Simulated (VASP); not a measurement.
# Spin and orbital moments with spin-orbit coupling: spin-orbit coupling asked of the collinear program

Spin-orbit coupling mixes the two spins, which only vasp_ncl can describe.

Each of these inputs has this fault, where another one for the same material works.

| Material | Functional | What happens |
|---|---|---|
| NiO, Fm-3m (no. 225) | LDA+U | stops |
| Ni, Im-3m (no. 229) | LDA | stops |
| CrO₂, sheet | PBE | stops |
| MnO, Cmc2_1 (no. 36) | LDA+U | stops |
| TiCo, Pm-3m (no. 221) | LDA | stops |
| Ce, Fm-3m (no. 225) | PBE | stops |
| CrCuO₂, R-3m (no. 166) | LDA+U | stops |
| FePt, P4/mmm (no. 123) | PBEsol | stops |

VASP's message: «ERROR: Noncollinear calculations require that VASP is compiled without the flag -DNGXhalf and-DNGZhalf. You probably tried to run a noncollinear calculation (LNONCOLLINEAR=T) with the executable vasp_std. Use vasp_ncl instead!».

The input for NiO that works:

INCAR:
```
PREC     = Accurate       # precision mode
ENCUT    = 400            # plane-wave cutoff, eV
EDIFF    = 1E-7           # SCF threshold, eV
NELM     = 200            # most SCF steps
ALGO     = Normal         # electronic algorithm
ISMEAR   = 0              # smearing method
SIGMA    = 0.05           # smearing width, eV
LREAL    = F              # projectors in reciprocal space
LASPH    = T              # aspherical terms in the spheres
LMAXMIX  = 4              # l up to which the mixer works
LORBIT   = 11             # projections on sites
LWAVE    = F              # write WAVECAR
LCHARG   = F              # write CHGCAR
GGA      = CA             # functional
VOSKOWN  = 1            
GGA_COMPAT= F            
ISYM     = -1           
LSORBIT  = T              # spin-orbit coupling
LORBMOM  = T            
MAGMOM   = 1.414 1.414 0 -1.414 -1.414 0 0 0 0 0 0 0 # initial moments
NBANDS   = 52             # bands
AMIX     = 0.2          
BMIX     = 1E-4         
AMIX_MAG = 0.8          
BMIX_MAG = 1E-4         
LDAU     = T              # DFT+U
LDAUTYPE = 2            
LDAUL    = 2 -1           # shell
LDAUU    = 5 0            # U, eV
LDAUJ    = 0 0          
LDAUPRINT= 1             
```

KPOINTS:
```
Automatic mesh
0
Gamma
  6 6 3
  0 0 0
```

POSCAR:
```
NiO
1.0
    0.0000000000      2.0859016414      2.0859016414
    2.0859016414      0.0000000000      2.0859016414
    4.1718032828      2.0859016414     -2.0859016414
Ni O
2 2
Direct
    0.0000000000      0.0000000000      0.0000000000
    0.5000000000      0.0000000000      0.5000000000
    0.7500000000      0.5000000000      0.2500000000
    0.2500000000      0.5000000000      0.7500000000
```

Commands:
```
cat potpaw_LDA.64/Ni/POTCAR potpaw_LDA.64/O/POTCAR > POTCAR
mpirun -np 8 vasp_ncl > vasp.out
```

Changes against the working input:
```
- vasp_ncl
+ vasp_std
```

The faulty run was also given a lower NELM, to keep it short.
